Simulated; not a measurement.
What moves the field gradients of ZrO2?

Cell of run 1: a measured structure from the Crystallography Open Database (COD), taken as it stands.

```
Zr O
1.0
     5.14730    0.00000    0.00000
     0.00000    5.20878    0.00000
    -0.85053    0.00000    5.24810
Zr O
4 8
Cartesian
  1.2377 0.2094 1.1005
  3.4844 2.8138 1.5235
  3.0591 4.9994 4.1476
  0.8124 2.3950 3.7246
  0.0640 1.7293 1.8059
  4.6580 4.3337 0.8182
  4.2327 3.4795 3.4422
  -0.3612 0.8751 4.4299
  1.9102 3.9363 2.5086
  2.8118 1.3319 0.1155
  2.3865 1.2725 2.7395
  1.4850 3.8769 5.1326
```

Atoms are numbered from 1 in the order listed; like atoms form one site, named after its first atom.

Relaxed positions (PBE, cell held):

```
CELL_PARAMETERS angstrom
5.14730 0.00000 0.00000
0.00000 5.20878 0.00000
-0.85053 0.00000 5.24810
ATOMIC_POSITIONS crystal
Zr 0.27666 0.04221 0.20971
Zr 0.72334 0.54221 0.29029
Zr 0.72334 0.95779 0.79029
Zr 0.27666 0.45779 0.70971
O 0.07073 0.33671 0.34089
O 0.92927 0.83671 0.15911
O 0.92927 0.66329 0.65911
O 0.07073 0.16329 0.84089
O 0.44812 0.75778 0.47923
O 0.55188 0.25778 0.02077
O 0.55188 0.24222 0.52077
O 0.44812 0.74222 0.97923
```

All runs are DFT with the program (plane waves and PAW, scalar-relativistic unless spin–orbit coupling is named, Γ-centred meshes, Fermi–Dirac smearing where given) in this cell.

Run 1: PBE, gradients read without the response of the cores, atoms as given; 420 eV, 5×5×4 k-points, smearing 0.02 eV.
Run 2: PBE, gradients read without the response of the cores, atoms relaxed; 420 eV, 5×5×4 k-points, smearing 0.02 eV.
Run 3: r2SCAN, gradients read without the response of the cores, at the relaxed atoms; 500 eV, 5×5×4 k-points, smearing 0.02 eV.
Run 4: PBEsol, gradients read without the response of the cores, at the relaxed atoms; 420 eV, 5×5×4 k-points, smearing 0.02 eV; the PAW files are those made for PBE.

| run | Zr V_zz (η) | O5 V_zz (η) | O9 V_zz (η) |
| --- | --- | --- | --- |
| 1 | 5.52 (0.17) | 1.15 (0.58) | 1.13 (0.63) |
| 2 | ? | ? | ? |
| 3 | 5.50 (0.12) | 1.07 (0.87) | 1.16 (0.82) |
| 4 | 5.43 (0.12) | 1.00 (0.72) | 1.15 (0.72) |

V_zz in 10²¹ V/m².

Q: Estimate the row of run 2.

A: Zr: 5.47 (0.12); O5: 1.10 (0.81); O9: 1.12 (0.79). It lies nearest to run 3, from whose tensors on these sites it differs by 0.09 at most (largest principal value of the difference, on O9). Taken one at a time, the positions of the atoms (as given or relaxed) move the tensors on these sites by up to 0.52 (largest principal value of the change, on Zr), the functional (between the two that differ most) by 0.18 (O5).

Without spin–orbit coupling (the program notes it for Zr) the gradients can shift by some per cent, and by up to a factor of two, as the program warns. The cell isn't the equilibrium one in run 1 (calculated pressure 5 GPa), and the entry's cell may itself be off.

Time and hardware: 4 timed runs behind this (inputs of 12 atoms) took 6 to 18 s of wall time each, on one thread of AMD EPYC 9R45 (Zen 5). Launch command: `dft run input.yaml --threads 1 --pin off --max-ram 3072MiB --backend cpu --events-out ev --progress --plain --runs-dir out`. The hosts were shared, and the program was a development build.
